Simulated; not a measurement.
Crystal: ZnPt.

```
Pt Zn
1.0
     2.86400    0.00000    0.00000
     0.00000    2.86400    0.00000
     0.00000    0.00000    3.51000
Pt Zn
1 1
Cartesian
  0.0000 0.0000 0.0000
  1.4320 1.4320 1.7550
```

Base run:

| Quantity | Value |
| --- | --- |
| Program | unnamed code |
| Functional | LDA |
| Potentials or basis | all-electron LAPW, scalar-relativistic |
| Cutoff | 277 eV (chosen from the basis error) |
| Basis error allowed | 0.001 eV/atom |
| k mesh | 9 × 9 × 8 |
| Occupations | fermi-dirac, width 0.05 eV |
| Spin | no spin polarisation |

Its results: pressure -10.9 GPa.

Problem. The run is repeated on the same cell with these changes: functional from LDA to PBEsol. What comes out?

Solution. Pressure -5.8 GPa.

PBEsol binds less tightly than LDA, so the same cell stands under more pressure.

Time and hardware: of two timed runs behind this (inputs of 2 atoms), the shorter needed 26 s of wall time and the longer 30 s, on one thread of Arm Neoverse V2. The hosts were shared with other jobs. The program was a development build.
